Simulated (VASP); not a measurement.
Runs of VASP 6.6.1 on AgI. It takes space group F-43m (No. 216, cubic). Conventional cell: a = 6.473 Å, b = 6.473 Å, c = 6.473 Å, α = 90.00°, β = 90.00°, γ = 90.00°. I (site symmetry -43m) has 4 Ag at 2.80 Å as nearest neighbours. Around Ag (site symmetry -43m) lie 4 I at 2.80 Å. Measurements of this composition are mostly on another form, of space group No. 229.

```csv
share of exact exchange,gap on the mesh (eV),pressure (GPa)
0.25,2.49,2.1
0.1,1.79,2.2
0.05,1.56,(b)
0.3,2.73,2.1
0.4,(a),2.0
0.15,2.02,2.2
0.2,2.26,2.1
0.5,(c),2.0
```

Alike in all rows: task single point; level HSE(alpha, omega); potentials or basis VASP PAW PBE potentials, release 64 (I, Ag); no spin polarisation; cell as given; k mesh 4 × 4 × 4; cutoff (eV) 520; smearing fermi-dirac 0.05 eV; the mesh is coarse, so values aren't converged.

Estimate the missing entries.

(a) 3.21; (b) 2.3; (c) 3.70.

Caveats: all runs use coarse meshes; the PAW data sets were made with another functional, which shifts forces and pressure a little; spin-orbit coupling is left out, which moves the levels of the heavy elements.

A k mesh can miss the band edges, and the runs leave out spin-orbit coupling on Ag, I.

Run times: 8 timed runs behind this (HSE(alpha single point; inputs of 2 atoms) needed 2.9 to 6.8 min of wall time each (median 3.6 min), on one MPI rank of Intel Xeon Platinum 8488C (Sapphire Rapids). Launch command: `mpirun -np 1 vasp_std > vasp.out`. The hosts were shared with other jobs, which can slow a run.
